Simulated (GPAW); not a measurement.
C:

```
CELL_PARAMETERS angstrom
0.00000 1.78337 1.78337
1.78337 0.00000 1.78337
1.78337 1.78337 0.00000
ATOMIC_POSITIONS crystal
C 0.75000 0.75000 0.75000
C 0.50000 0.50000 0.50000
```

This isn't the form of C at room conditions, which is graphite.

```yaml
Program: GPAW 26.7.0
Task: relaxation of cell and atoms
Functional: PBEsol
Dispersion: D3(BJ)
Potentials_or_basis: PAW data sets generated in the run's folder for this functional
Cutoff: 800 eV
Basis: pw
k_mesh: 13 × 13 × 13
Occupations: fermi-dirac, width 0.05 eV
Spin: no spin polarisation
```

At the start: pressure -8.9 GPa; volume 5.67 Å³/atom.

Q: How do energy, volume and symmetry change on relaxing?

A: Over 3 steps the energy falls by 2.6 meV/atom and the volume is 5.56 Å³/atom (-2.0 %); space group Fd-3m (No. 227, to 0.05 Å).

The path:
```csv
step,energy change (eV),largest force (eV/Å),pressure (GPa),volume (Å³)
1,0.0000,0.0000,-8.87,11.34
2,-0.0031,0.0000,-5.97,11.27
3,-0.0051,0.0000,0.10,11.12
```

Final structure:
```
C
1.0
     0.00000    1.77136    1.77136
     1.77136    0.00000    1.77136
     1.77136    1.77136    0.00000
C
2
Direct
  0.75000 0.75000 0.75000
  0.50000 0.50000 0.50000
```

The cell as given is a measured one (5.67 Å³/atom); PBEsol+D3(BJ) puts the equilibrium volume -2.0 % from it, thermal expansion not counted.

Caveat: the real-space grid changes only in steps as the cell moves.

Run time: the PBEsol+D3(BJ) cell relaxation behind this (2 atoms in its input) needed 28 s of wall time on one thread of Arm Neoverse V2. The host was shared, so the time is rough.
